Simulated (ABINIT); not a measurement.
Crystal: YSi.

```xyz
4
Lattice="2.1433 -5.2838 0.0000 2.1433 5.2838 0.0000 0.0000 0.0000 3.8337" Properties=species:S:1:pos:R:3 pbc="T T T"
Y     2.1433   -3.7977    0.9584
Y     2.1433    3.7977    2.8752
Si    2.1433   -0.7981    0.9584
Si    2.1433    0.7981    2.8752
```

The cell is a database's computed one.

Base run:

```yaml
Program: ABINIT 10.8.3 (patched build)
Functional: PBEsol
Potentials_or_basis: JTH PAW PBE v2.0
Cutoff: 435 eV
k_mesh: 6 × 6 × 6
Occupations: fermi-dirac, width 0.05 eV
Spin: no spin polarisation
```

Its results: band gap on the k mesh none (metal or under the smearing width); pressure -2.7 GPa; largest force 0.090 eV/Å.

The run is repeated on the same cell with these changes: functional from PBEsol to PBE. What comes out?

Band gap on the k mesh none (metal or under the smearing width); pressure -0.1 GPa; largest force 0.050 eV/Å.

PBE binds less tightly than PBEsol, so the same cell stands under more pressure.

Caveats: the PAW data sets were made with another functional, which shifts forces and pressure a little (some runs).

Wall-clock times with 4 atoms in the input: PBE single point, 1.8 min; PBEsol single point, 1.9 min. They ran on one thread of Arm Neoverse V1. Launch command: `abinit run.abi > log 2>&1`. This isn't a like-for-like benchmark. The hosts were shared with other jobs, which can slow a run.
